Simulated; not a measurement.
The cell is COD entry 9008741, as deposited and not checked against the literature; nothing was relaxed. The listed cell was then made from it by scaling, straining or moving an atom.

ThAs: DFT, PBE, all-electron LAPW, scalar-relativistic. What sets it apart from a plain run of this crystal: volume scaled by 0.97.

```yaml
crystal:
  lattice:
    - [0.0, 2.9558363216, 2.9558363216]
    - [2.9558363216, 0.0, 2.9558363216]
    - [2.9558363216, 2.9558363216, 0.0]
  atoms:
    - { symbol: Th, position: [0.0, 0.0, 0.0] }
    - { symbol: As, position: [0.5, 0.5, 0.5] }
kpoints:
  mp_grid: { grid: [11, 11, 11] }
scf:
  occupations: { method: fermi_dirac, width: 0.08 }
hamiltonian:
  xc: pbe
  pseudopotentials: { kind: all_electron, lapw: { basis_error: 0.001 } }
output:
  forces: true
  stress: true
  eigenvalues: true
```

Output (standing set-up lines are left out):

```
LAPW: plane waves up to 7.152 Å⁻¹, error target 1.0e-3 eV per atom; small_component_spin mean_spin; As in spheres of 1.448 Å, 23 of its electrons in bands, Dirac shells []; Th in spheres of 1.507 Å, 30 of its electrons in bands, Dirac shells []
Crystal: 2 atoms, lattice volume = 51.650 Å³
Basis set: ecut = 194.8977998055823 eV, 331 PW (Γ), exchange–correlation at level 2
Space group: Fm-3m (ITA 225), of the structure as read, at distance tolerance 3.7e-5 Å
iter 1 solved again at ethr=9.84e-4 eV; its pass at ethr=1.00e-1 eV (dr2=5.22e-1 eV) is discarded
SCF iter   1: F=—  HF=-780829.608367 eV  |F-HF|=—  |Δ(HF+E_count)|=         —  Δρ=2.24e-2  dr2=5.21e-1  ethr=9.84e-4  ⟨swp⟩=2.0  Hψ=11623  notcnv=0
preconditioner: auto → Kerker (q_TF=auto, 2.740 Å⁻¹)  [metal: Δε(μ)=0.079 eV  Ē_g=11.539 eV  σ=0.080 eV  W_gap=0.24  n_scr=14 (ndim 8)  ℏωp=20.0 eV  f_vac=0.000  D(μ)=1.30/eV (n_scr^D=14)]
SCF iter   2: F=—  HF=-780829.534688 eV  |F-HF|=—  |Δ(HF+E_count)|=   7.37e-2  Δρ=1.68e-2  dr2=3.18e-1  ethr=9.84e-4  ⟨swp⟩=2.0  Hψ=5788  notcnv=0
iter 3 solved again at ethr=3.49e-5 eV; its pass at ethr=6.00e-4 eV (dr2=1.85e-2 eV) is discarded
SCF iter   3: F=—  HF=-780829.481596 eV  |F-HF|=—  |Δ(HF+E_count)|=   5.31e-2  Δρ=4.36e-3  dr2=1.85e-2  ethr=3.49e-5  ⟨swp⟩=2.0  Hψ=9435  notcnv=0
SCF iter   4: F=—  HF=-780829.483748 eV  |F-HF|=—  |Δ(HF+E_count)|=   2.15e-3  Δρ=4.92e-3  dr2=3.12e-2  ethr=3.49e-5  ⟨swp⟩=2.9  Hψ=5828  notcnv=0
SCF iter   5: F=—  HF=-780829.478634 eV  |F-HF|=—  |Δ(HF+E_count)|=         —  Δρ=1.47e-3  dr2=2.76e-3  ethr=3.49e-5  ⟨swp⟩=2.0  Hψ=5499  notcnv=0
the basis was enlarged: its passes take 117.8 KiB over the memory plan, 1 of 1 planned eigensolver slots
SCF iter   6: F=—  HF=-780829.477924 eV  |F-HF|=—  |Δ(HF+E_count)|=   7.09e-4  Δρ=5.36e-4  dr2=2.00e-4  ethr=5.21e-6  ⟨swp⟩=2.0  Hψ=5554  notcnv=0
SCF iter   7: F=—  HF=-780829.477941 eV  |F-HF|=—  |Δ(HF+E_count)|=   1.67e-5  Δρ=2.03e-4  dr2=2.64e-5  ethr=3.78e-7  ⟨swp⟩=2.0  Hψ=5554  notcnv=0
SCF iter   8: F=—  HF=-780829.477941 eV  |F-HF|=—  |Δ(HF+E_count)|=   1.39e-7  Δρ=4.36e-5  dr2=1.41e-6  ethr=4.97e-8  ⟨swp⟩=2.6  Hψ=5590  notcnv=0
SCF iter   9: F=-780829.477941 eV  HF=-780829.477941 eV  |F-HF|=2.82e-8  |Δ(HF+E_count)|=   2.00e-7  Δρ=1.18e-5  dr2=7.90e-8  ethr=2.66e-9  ⟨swp⟩=3.0  Hψ=5680  notcnv=0
SCF 1 converged in 9 iterations: F = -780829.477941 eV  dr2 = 7.90e-8
SCF converged after 9 iterations
Free energy (F): -780829.477941 eV
Harris-Foulkes:  -780829.477941 eV  (|F-HF|=2.82e-8)
Internal energy: -780829.450565 eV  (E = F + TS)
E sigma→0 (E₀):  -780829.464253 eV
Entropy (-TS):   -0.027376 eV (-13.688 meV/atom)
Fermi energy:    17.999533 eV
--- Per-component energies (eV) ---
  E_band       = -3254.543687
  E_kinetic    = 921790.035457
  E_xc         = -14722.831957
  E_electrostatic = -1687896.654065  (all electrons and nuclei)
  E_smearing   = -0.027376  (= −TS)
  E_closure    = 0.000000  (closes the sum)
  E_atoms      = -780814.841556  (free atoms, spherical and without spin; not in F)
  Σ components = -780829.477941   (vs F -780829.477941, Δ=0.00e0)
  Basis errors (estimates in eV, not in F): energy 5.0e-4 per atom: plane waves 4.6e-4 (2.6e-4 summed), levels above the bands 1.2e-15, relativity 2.9e-8, radial functions 4.4e-5, core shells 6.4e-7; eigenvalues (radial functions only) 1.6e-6; not estimated: angular momenta, meshes, grids; target (lapw.basis_error) 1.0e-3; muffin-tin radii As 1.448 Å, Th 1.507 Å
--- Forces (eV/Å), atoms counted from 1 ---
  atom   1  Th    -0.00000000    -0.00000000     0.00000000
  atom   2  As     0.00000000    -0.00000000     0.00000000
  max |Σ_I F_I| component: 3.64e-31 eV/Å
--- Stress (GPa, compression-positive) ---
        5.639191      -0.000000      -0.000000
       -0.000000       5.639191       0.000000
       -0.000000       0.000000       5.639191
  P = ⅓ Tr σ = 5.6392 GPa (56.392 kbar)
--- Band table (eV; the first three rows and the last of 56) ---
  k-point 0: bands = ["-257.7210", "-166.7084", "-165.5130", "-165.5130", "-165.5130", "-110.0815", "-110.0815", "-110.0815", "-66.1184", "-66.1184", "-66.1184", "-66.1152", "-66.1152", "-21.6768", "-17.1498", "-17.1498", "-17.1291", "-17.1291", "-17.1291", "0.5657", "0.5657", "0.5657", "6.2935", "16.4310", "16.4310", "16.4310", "18.1596", "18.1596", "18.1596", "19.1328", "19.3784", "19.3784"]
  k-point 1: bands = ["-257.7210", "-166.7084", "-165.5130", "-165.5130", "-165.5130", "-110.0815", "-110.0815", "-110.0815", "-66.1184", "-66.1184", "-66.1184", "-66.1152", "-66.1152", "-21.6739", "-17.1499", "-17.1499", "-17.1291", "-17.1291", "-17.1291", "0.4700", "0.5616", "0.5616", "6.4605", "15.9645", "16.1800", "16.1800", "18.0713", "18.2765", "18.2765", "19.4129", "19.5668", "19.5668"]
  k-point 2: bands = ["-257.7210", "-166.7084", "-165.5130", "-165.5130", "-165.5130", "-110.0815", "-110.0815", "-110.0815", "-66.1183", "-66.1183", "-66.1183", "-66.1152", "-66.1152", "-21.6663", "-17.1501", "-17.1501", "-17.1290", "-17.1289", "-17.1289", "0.2327", "0.5505", "0.5505", "6.9010", "15.0218", "15.6643", "15.6643", "18.0162", "18.5736", "18.5736", "19.8667", "19.8814", "19.8814"]
  k-point 55: bands = ["-257.7210", "-166.7084", "-165.5130", "-165.5130", "-165.5130", "-110.0815", "-110.0815", "-110.0815", "-66.1183", "-66.1183", "-66.1183", "-66.1152", "-66.1152", "-21.6322", "-17.1501", "-17.1453", "-17.1288", "-17.1286", "-17.1279", "0.0489", "0.0494", "0.2574", "7.4476", "14.3741", "15.5857", "15.6941", "18.3619", "18.8298", "19.9261", "19.9812", "20.1499", "20.4290"]
```

Time and hardware: a run of the calculation behind this (2 atoms in its input) needed 6.4 s of wall time on one thread of AMD EPYC 9R45 (Zen 5), with a peak memory of 0.41 GiB. Launch command: `dft run input.yaml --threads 1 --pin off --max-ram 2048MiB --backend cpu --events-out ev --progress --plain --runs-dir out`. The host was shared, and the program was a development build.
